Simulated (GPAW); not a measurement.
The system is TaO2.

```xyz
6
Lattice="5.0071 0.0000 0.0000 0.0000 5.0071 0.0000 0.0000 0.0000 2.8761" Properties=species:S:1:pos:R:3 pbc="T T T"
Ta    2.5036    2.5036    0.0000
Ta    0.0000    0.0000    1.4381
O     3.9320    3.9320    0.0000
O     1.0752    1.0752    0.0000
O     1.4284    3.5787    1.4381
O     3.5787    1.4284    1.4381
```

The cell comes from a database or a generator and needn't be the stable form of this composition.

Base run:

```yaml
Program: GPAW 26.7.0
Functional: PBEsol
Potentials_or_basis: PAW data sets generated in the run's folder for this functional
Cutoff: 800 eV
Basis: pw
k_mesh: 6 × 6 × 9
Occupations: fermi-dirac, width 0.05 eV
Spin: no spin polarisation
```

Its results: pressure -8.0 GPa; largest force 0.360 eV/Å.

**Question.** The run is repeated on the same cell with these changes: k mesh from 6 × 6 × 9 to 4 × 4 × 6. What comes out?

**Answer.** Pressure -7.5 GPa; largest force 0.101 eV/Å.

Caveats: some runs use coarse meshes.

Wall time of the runs with 6 atoms in the input: PBEsol single point, 6.9 min; PBEsol band structure, 9.3 min. They ran on one thread of Intel Xeon at 2.5 GHz (Skylake/Cascade Lake). This isn't a like-for-like benchmark. The hosts were shared with other jobs.
